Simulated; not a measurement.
# What DFT gives for GaPO4

```xyz
12
Lattice="3.5303 3.5176 0.0000 3.5303 -3.5176 0.0000 0.0000 0.0000 -6.9492" Properties=species:S:1:pos:R:3 pbc="T T T"
O     1.4262    0.1829   -5.6497
O     5.6344   -0.1829   -2.1751
O     1.4262   -0.1829   -1.2995
O     5.6344    0.1829   -4.7741
O     3.1137    1.2030   -0.2154
O     3.9469   -1.2030   -3.6900
O     3.1137   -1.2030   -6.7338
O     3.9469    1.2030   -3.2592
Ga    3.5303   -2.2090   -5.2119
Ga    3.5303    2.2090   -1.7373
P     2.2311    0.0000    0.0000
P     4.8294    0.0000   -3.4746
```

The numbers come from plane-wave PAW DFT: r2SCAN, no spin polarisation, 500 eV, 5×5×4 Γ-centred k points, gaussian occupations (width 0.0341 eV). Nothing was relaxed.

Forces: The largest is on O7 (and as large on other atoms): 2.34 eV/Å, components (0.96, -1.91, 0.96). It makes 161° with the line to a nearest neighbour, P11 at 1.51 Å, pointing away from it.
Band edges: Within 0.7 eV of the edges, the states project mainly on O p (96 %) below the gap and on Ga s (48 %), O s (18 %) and O p (14 %) above it.
Formation energy: -2.28 eV an atom against the elements' usual phases (free molecules for gases, crystals otherwise, with no correction for O₂ or N₂), so it is bound against them; other compounds may still compete. Relaxing would lower it.
Electronic structure: The gap is 4.95 eV, direct at the points sampled.

Origin: a database entry at a rescaled volume. Caveats: forces this large suggest misplaced atoms in the database entry; atoms or cell far from equilibrium.

Timing: the run behind this (12 atoms in its input) took 3 min of wall time on one thread (processor not recorded). The program was a development build.
